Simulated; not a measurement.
**MnAu2 under changes of volume**

One of the cells (16.196 Å³/atom); the others are scaled copies at fixed shape and fractional positions:

```xyz
3
Lattice="-1.6815 1.6815 4.2960 1.6815 -1.6815 4.2960 1.6815 1.6815 -4.2960" Properties=species:S:1:pos:R:3 pbc="T T T"
Au    0.0000    0.0000    5.5848
Au    0.0000    0.0000    3.0072
Mn    0.0000    0.0000    0.0000
```

```yaml
Program: an electronic-structure code
Functional: r2SCAN
Potentials_or_basis: built-in PAW
Cutoff: "500 eV (not typed: the program's choice for these potentials)"
k_mesh: 11 × 11 × 11
Occupations: fermi-dirac, width 0.05 eV
Spin: collinear spin, ferromagnetic start
Starting_moments: "[0.0, 0.0, 4.0] μB"
```

```tsv
volume (Å³/atom)	energy over the lowest point (meV/atom)	pressure (GPa)	moment (μB per cell)	largest force (eV/Å)
15.224	102.31	20.1	4.10	2.719
15.548	66.46	15.5	4.13	2.486
15.872	39.36	11.4	4.15	2.269
16.196	20.01	7.8	4.17	2.066
16.520	7.52	4.6	4.19	1.878
16.843	?	?	?	?
17.167	0.00	-0.6	4.24	1.543
```

Question: What does the run at 16.843 Å³/atom give?

Answer: Energy over the lowest point 1.10 meV/atom; pressure 1.8 GPa; moment 4.22 μB per cell; largest force 1.704 eV/Å.

Worked out: A Birch-Murnaghan fit of order 3 (a polynomial in V^(-2/3)) to the other rows has its minimum at 17.07 Å³/atom with B0 = V·E''(V) = 128 GPa and B' = 5.5 at fixed shape and positions, which overstates the stiffness. It gives 1.09 meV/atom at 16.843 Å³/atom, against the run's 1.10, and -dE/dV = 1.8 GPa, against 1.8. A straight line through the other rows of the moment, of slope 0.0697 μB per Å³/atom, gives 4.22 μB, against the run's 4.22.

Energies are extrapolated to zero smearing.

Caveats: the magnetic or orbital state may not be the lowest; the PAW data sets come from PBE, with cores solved anew for the run's functional, which leaves a small shift of forces and pressure; forces of over 1 eV/Å show positions far from the minimum, so gaps and moduli don't describe the material at rest.

Run times: 7 timed runs behind this (r2SCAN single point; inputs of 3 atoms) needed 71 s to 1.7 min of wall time each (median 72 s), on 2 threads of Intel Xeon at 2.5 GHz (Skylake/Cascade Lake). Launch command: `dft run input.yaml --threads 2 --pin off --max-ram 5632MiB --backend cpu --events-out ev --progress --plain --runs-dir out`. The hosts were shared, and the program was a development build.
